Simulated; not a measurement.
## Exchange in ZrVF6 by functional

```yaml
crystal:
  lattice:
    - [0.00000, 8.12100, 8.12100]
    - [4.06050, 0.00000, 4.06050]
    - [4.06050, 4.06050, 0.00000]
  atoms:
    - { symbol: Zr, position: [0.00000, 0.00000, 0.00000] }
    - { symbol: V, position: [0.25000, 0.50000, 0.50000] }
    - { symbol: F, position: [0.12287, 0.75425, 0.24575] }
    - { symbol: F, position: [0.12287, 0.75425, 0.75425] }
    - { symbol: F, position: [0.37712, 0.24575, 0.75425] }
    - { symbol: F, position: [0.37712, 0.24575, 0.24575] }
    - { symbol: F, position: [0.12287, 0.24575, 0.75425] }
    - { symbol: F, position: [0.37712, 0.75425, 0.24575] }
    - { symbol: Zr, position: [0.50000, 0.00000, 0.00000] }
    - { symbol: V, position: [0.75000, 0.50000, 0.50000] }
    - { symbol: F, position: [0.62287, 0.75425, 0.24575] }
    - { symbol: F, position: [0.62287, 0.75425, 0.75425] }
    - { symbol: F, position: [0.87712, 0.24575, 0.75425] }
    - { symbol: F, position: [0.87712, 0.24575, 0.24575] }
    - { symbol: F, position: [0.62287, 0.24575, 0.75425] }
    - { symbol: F, position: [0.87712, 0.75425, 0.24575] }
```

The same starts (parallel, antiparallel patterns that fit this cell, and no moments) were run with plane-wave PAW DFT (atoms fixed, collinear spin, no spin-orbit coupling; 3×6×6 Γ-centred mesh, fermi-dirac occupations of width 0.050 eV) at these levels: PBE, 420 eV; PBE with U_eff = 3.1 eV on V d (all-electron-ortho-atomic projectors), 420 eV.

Task: How do order, exchange and moments depend on the level?

Result: The runs give, at zero smearing:

| level | lowest state | mean moment on V (μB) | parallel less best compensated antiparallel (meV per V) | gain over no moments (meV per V) |
| --- | --- | --- | --- | --- |
| PBE | antiparallel, compensated | 2.17 | +9 | 1771 |
| PBE + U | antiparallel, compensated | 2.24 | +3 | 3328 |

Site moments are taken in small spheres that don't touch (radius about 0.4 of the atom's shortest bond), so those of the magnetic atoms read low. Only PBE resolves the two orders, and it favours antiparallel moments: the difference runs from +3 to +9 meV per V.

The cell is that of a Crystallography Open Database entry, unchanged but doubled along one cell vector so that moments can oppose.

Caveats: only orders that fit this cell were tried, so the true order may need a larger cell or canted moments; atoms and cell are held at the entry's values; differences under about 5 meV per magnetic atom weren't tested against a denser mesh or another U, and are taken as unresolved; the U is a value in common use, not computed for this crystal; the state without moments isn't the paramagnet, so the last column is no ordering energy, and a U inflates it; the nearest magnetic atoms form triangles, which frustrates antiparallel coupling, so the true order may be non-collinear or need another cell.
